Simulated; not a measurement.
ScF3:

```
CELL_PARAMETERS angstrom
4.01245 0.00000 0.00000
0.00000 4.01245 0.00000
0.00000 0.00000 4.01245
ATOMIC_POSITIONS crystal
Sc 0.00000 0.00000 0.00000
F 0.00000 0.00000 0.50000
F 0.00000 0.50000 0.00000
F 0.50000 0.00000 0.00000
```

Base run:

```yaml
Program: an electronic-structure code
Functional: r2SCANh
Potentials_or_basis: built-in PAW
Cutoff: 500 eV
Density_cutoff: 2000 eV
k_mesh: 4 × 4 × 4
Occupations: fermi-dirac, width 0.05 eV
Spin: no spin polarisation
```

Its results: band gap on the k mesh 8.29 eV, indirect (least direct gap 8.81 eV).

Problem. The run is repeated on the same cell with these changes: functional from r2SCANh to HSE03; cutoff from 500 eV to 420 eV; density cutoff from 2000 eV to 1680 eV. What comes out?

Solution. Band gap on the k mesh 8.56 eV, indirect (least direct gap 9.08 eV).

Not every run made on this cell is shown here.

Timing: of two timed runs behind this (inputs of 4 atoms), the shorter needed 2.2 min of wall time and the longer 5.9 min, on 2 threads of Arm Neoverse V1 or Intel Xeon at 2.5 GHz (Skylake/Cascade Lake). The hosts were shared, so the times are rough. The program was a development build.
